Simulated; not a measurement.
# La₂Sb

The computed numbers are results of PBE, scalar-relativistic (no spin polarisation) in a plane-wave PAW code at 420 eV, Γ-centred 8×8×8 mesh, 0.05 eV Gaussian smearing. The datasets are the program's generated set soft_2.

```
La Sb
1.0
    -2.33031    2.33031    9.11032
     2.33031   -2.33031    9.11032
     2.33031    2.33031   -9.11032
La Sb
4 2
Direct
  0.50000 0.00000 0.50000
  0.00000 0.50000 0.50000
  0.32120 0.32120 0.00000
  0.67880 0.67880 0.00000
  0.13793 0.13793 0.00000
  0.86207 0.86207 0.00000
```

The chain of runs began from a cell as deposited in COD, expanded in volume.

The run above is the reference. The same cell was run again with other input settings; several of them aren't fit for production, so the rows show the settings' effect and aren't properties of the material.

| keys changed | outcome | ΔE (meV/atom) | P (GPa) | gap on the mesh (eV) | cell moment (μB) | largest force component (eV/Å) | SCF iterations | rough core-seconds | new warnings |
| --- | --- | --- | --- | --- | --- | --- | --- | --- | --- |
| none (reference) | converged | 0.0 | 0.0 | metal | – | 0.002 | – | – | – |
| kpoints.mp_grid.grid: [8, 8, 8] → [5, 5, 5]; hamiltonian.dispersion: "d3bjatm" | converged | – | -2.1 | metal | – | 0.022 | 8 | 40 | – |
| scf.lower_state_search: "standard"; hamiltonian.xc: "pbe" → "r2scan" | converged | – | 0.1 | metal | – | 0.041 | 10 | 130 | cutoff below recommended |
| hamiltonian.pseudopotentials: {"kind": "nc", "accuracy": "standard"} | converged | – | 0.7 | metal | – | 0.114 | 10 | 100 | cutoff below recommended |
| kpoints.mp_grid.shift: [0.5, 0.5, 0.5] | converged | 0.0 | 0.0 | metal | – | 0.004 | 8 | 100 | – |
| basis.ecutwfc: 420 → "29.4 Ry"; scf.occupations.width: 0.05 → null; scf.occupations.method: "gaussian" → "tetrahedron_uncorrected"; basis.ecutrho_ratio: 4 → 12 | converged | 4.9 | 0.0 | metal | – | 0.014 | 8 | 70 | band table not solved further; cutoff below recommended |

ΔE is the energy with the smearing extrapolated to zero. It is left out where the change alters the Hamiltonian or the spin treatment. The varied runs start from atomic densities (corrected by the program's trained start where that serves), with the default search for lower states unless a row changes it.

What happens with these changes: hamiltonian.hubbard: {"sites": [{"species": "La", "l": "f", "u_eff": 2.0}], "double_counting": "fll"}; scf.n_extra_bands: 32?

outcome converged, P (GPa) 0.5, gap on the mesh (eV) metal, largest force component (eV/Å) 0.050, SCF iterations 10, rough core-seconds 110, new warnings filled band counts differ across k points.

What happens with these changes: basis.ecutwfc: 420 → "14.7 Ry"; crystal.symmetry: {"detect": false}?

outcome converged, ΔE (meV/atom) 4073.6, P (GPa) 0.5, gap on the mesh (eV) metal, largest force component (eV/Å) 0.306, SCF iterations 8, rough core-seconds 160, new warnings cutoff below recommended.

Other pseudopotential files need their own cutoff; where it is too low, pressure and moments show the cutoff and not the files.

The pair part of a dispersion correction pulls inward (a three-body part mostly pushes out), and in metals and ionic crystals with large ions it often overbinds.

2 further runs (cut off, refused for memory, with changed atoms or starts, or in doubt) are left out.

Of the reference: Scalar-relativistic only: spin–orbit splittings of the heavy atoms' levels are missing.

Hardware used for the timed run behind this: 4 threads of AMD EPYC (Zen 3). The host was shared, and the program was a development build.
